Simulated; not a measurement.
TaRu: moving Ru off its site

TaRu, Pm-3m, a = 3.140 Å. The structure is a COD entry; whether it is the stable form wasn't checked. The program: PBEsol, PAW, 420 eV, Γ-centred 20×20×20 mesh on 2 atoms, Gaussian smearing 0.15 eV; no spin polarisation.

```
Ta Ru
1.0
     3.13981    0.00000    0.00000
     0.00000    3.13981    0.00000
     0.00000    0.00000    3.13981
Ta Ru
1 1
Direct
  0.50000 0.50000 0.50000
  0.00000 0.00000 0.00000
```

Atom 2 (Ru) moves by x along the unit vector (0.000, 0.000, 1.000), with its periodic images; all else is held. y is the free energy of the cell over the start, F the force along the path summed over the moved atoms. Symmetry makes y even in x.

| x (Å) | y (meV) | F (eV/Å) |
| --- | --- | --- |
| -0.5000 | 713.6 | 2.89 |
| -0.2500 | 169.2 | 1.46 |
| 0.0000 | 0.0 | 0.00 |
| 0.1250 | 39.3 | -0.65 |
| 0.3125 | 273.5 | -1.87 |
| 0.3750 | ? | ? |
| 0.4375 | 546.5 | -2.48 |

Problem. Fit y = c2 x² + c4 x⁴ to the energies of the other rows, give the force constant, and predict energy and force of the missing row.

Solution. Least squares on the rows shown. y = 2741.5 x² + 486.77 x⁴. The force constant is 2 c2 = 5.48 eV/Å² (for all images moving together, not for a lone atom). With two atoms in a cubic cell this is the optical mode at Γ (in a metal it hangs on mesh and smearing): ω = 521.5 √(2 c2/μ) = 152 cm⁻¹ for μ = 64.85 u. The force −dy/dx at the missing row is -2.16 eV/Å (computed -2.19). With a term in x⁶ added, the coefficient of x² becomes 2583, 6 % less, which shows how far this figure hangs on the form. At x = 0.3750 the fit asked for gives 395.1 meV. The run gave 400.9 meV, so the fit is 5.8 meV too low, within twice the rms miss on the fitted rows (3.2 meV).

Spin–orbit coupling is left out, which can shift energies with elements as heavy as these.

Timing: 7 of the runs behind this (PBEsol single point; inputs of 2 atoms) took 6.8 to 30 s of wall time each (median 28 s), on one thread of Intel Xeon Platinum 8488C (Sapphire Rapids). Launch command: `dft run input.yaml --threads 1 --pin off --max-ram 2560MiB --backend cpu --events-out ev --progress --plain --runs-dir out`. The hosts were shared, so the times are rough. The program was a development build.
